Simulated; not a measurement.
Cell and atoms are relaxed with the symmetry kept. Start:

```
K I O
1.0
     3.11741    1.79984    2.65157
    -3.11741    1.79984    2.65157
     0.00000   -3.59967    2.65157
K I O
1 1 3
Direct
  0.50204 0.50204 0.50204
  0.00640 0.00640 0.00640
  0.60127 0.04446 0.04906
  0.04446 0.04906 0.60127
  0.04906 0.60127 0.04446
```

Level of theory: DFT r2SCAN, scalar-relativistic, plane waves, PAW.

Cutoff 500 eV; k points 6×6×6 on the computed 5-atom cell (Γ-centred); Gaussian smearing, width 0.02 eV; no spin polarisation.

What does it relax to?

The volume increases by 0.02 Å³/atom to 17.88 Å³/atom, and the energy changes by under 0.1 meV/atom. Final structure:
```
CELL_PARAMETERS angstrom
3.11968 1.80115 2.65114
-3.11968 1.80115 2.65114
0.00000 -3.60229 2.65114
ATOMIC_POSITIONS crystal
K 0.50187 0.50187 0.50187
I 0.00627 0.00627 0.00627
O 0.60153 0.04677 0.04678
O 0.04677 0.04678 0.60153
O 0.04678 0.60153 0.04677
```

Course of the relaxation (steps run on the plane waves of an earlier cell, and the basis is chosen afresh near the end, so energy and pressure can step there; trial steps that raised the energy were taken back; energies are free energies):

| step | largest force component (eV/Å) | P (GPa) | V (Å³/atom) |
| --- | --- | --- | --- |
| 1 | 0.046 | -0.04 | 17.85 |
| 2 | 0.011 | -0.01 | 17.87 |
| 3 | 0.009 | -0.02 | 17.89 |
| 4 | 0.001 | 0.00 | 17.88 |
| 5 | 0.001 | 0.00 | 17.88 |

Cost: 1 run of about 1.9 core-minutes, on Arm Neoverse V2 (shared hosts).